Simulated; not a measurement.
## NaTiO2: equation of state with r2SCAN

Crystal: NaTiO2.

```
Ti Na O
1.0
     1.50659    0.86983    5.39905
    -1.50659    0.86983    5.39905
     0.00000   -1.73966    5.39905
Ti Na O
1 1 2
Direct
  0.50000 0.50000 0.50000
  0.00000 0.00000 0.00000
  0.23620 0.23620 0.23620
  0.76380 0.76380 0.76380
```

The cell comes from a database or a generator and needn't be the stable form of this composition.

```yaml
Program: an electronic-structure code
Task: equation of state
Functional: r2SCAN
Potentials_or_basis: built-in PAW
Cutoff: 500 eV
Density_cutoff: 2000 eV
k_mesh: 10 × 10 × 10
Occupations: fermi-dirac, width 0.05 eV
Spin: no spin polarisation
```

| Quantity | Value |
| --- | --- |
| Equilibrium volume | 10.47 Å³/atom |
| Bulk modulus at fixed shape and positions | 174 GPa |
| Pressure derivative of the bulk modulus | 4.3 |

Energy against volume, from the lowest point:
```
volume (Å³/atom)  energy (meV/atom)
           9.976              13.35
          10.188               3.98
          10.401               0.00
          10.613               0.86
          10.825               6.04
          11.038              15.13
          11.250              27.71
```

All runs of the series together: 3.6 min on 2 threads of Intel(R) Xeon(R) Processor @ 2.50GHz (Skylake/Cascade Lake), with other jobs on the host.

Caveat: the cell was scaled at fixed shape and fractional positions, which overstates the stiffness of a crystal with free parameters, most of all of layers and chains; the PAW data sets were made with another functional, which shifts forces and pressure a little.
